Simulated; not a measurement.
**MnI2 under changes of volume**

One of the cells (34.071 Å³/atom); the others are scaled copies at fixed shape and fractional positions:

```
CELL_PARAMETERS angstrom
4.16000 0.00000 0.00000
-2.08000 3.60267 0.00000
0.00000 0.00000 6.82000
ATOMIC_POSITIONS crystal
I 0.66667 0.33333 0.75000
I 0.33333 0.66667 0.25000
Mn 0.00000 0.00000 0.00000
```

| Item | Value |
| --- | --- |
| Program | unnamed code |
| Functional | PBEsol |
| Potentials or basis | built-in PAW |
| Cutoff | 420 eV (not typed: the program's choice for these potentials) |
| k mesh | 7 × 7 × 4 |
| Occupations | fermi-dirac, width 0.05 eV |
| Spin | collinear spin, ferromagnetic start |
| Starting moments | [0.0, 0.0, 4.0] μB |

```csv
volume (Å³/atom),energy over the lowest point (meV/atom),pressure (GPa),gap on the mesh (eV),largest force (eV/Å)
32.026,0.00,-0.6,0.89,0.261
32.708,4.27,-1.3,0.97,0.359
33.389,11.29,-2.0,1.05,0.450
34.071,20.78,-2.5,1.12,0.533
34.752,32.44,-3.0,1.18,0.609
35.433,46.02,-3.4,1.24,0.680
36.115,?,?,?,?
```

Question: What does the run at 36.115 Å³/atom give?

Answer: Energy over the lowest point 61.30 meV/atom; pressure -3.8 GPa; gap on the mesh 1.29 eV; largest force 0.745 eV/Å.

Worked out: A Birch-Murnaghan fit of order 3 (a polynomial in V^(-2/3)) to the other rows has its minimum at 31.45 Å³/atom, just outside them, with B0 = V·E''(V) = 37 GPa and B' = 4.5 at fixed shape and positions, which overstates the stiffness. It gives 61.34 meV/atom at 36.115 Å³/atom, against the run's 61.30, and -dE/dV = -3.8 GPa, against -3.8. A straight line through the other rows of the gap, of slope 3.47 eV per unit of ln V, extrapolates to 1.31 eV, against the run's 1.29.

Energies are extrapolated to zero smearing.

Caveats: odd divisions of the mesh miss points on the zone boundary, where band edges often lie, so the gap on the mesh can be too wide; spin-orbit coupling is left out, which moves the levels of the heavy elements; the cell's inner coordinates are idealised or old, which leaves forces on the atoms; this functional lacks dispersion, which binds the layers, so the pressure and a relaxed spacing across them are unreliable; the PAW data sets come from PBE, with cores solved anew for the run's functional, which leaves a small shift of forces and pressure.

A mesh can miss the band edges.

Time and hardware: 7 timed runs behind this (PBEsol single point; inputs of 3 atoms) took 7.8 to 11 s of wall time each (median 9.5 s), on 2 threads of Intel Xeon at 2.7 GHz. Launch command: `dft run input.yaml --threads 2 --pin off --max-ram 5632MiB --backend cpu --events-out ev --progress --plain --runs-dir out`. The hosts were shared, and the program was a development build.
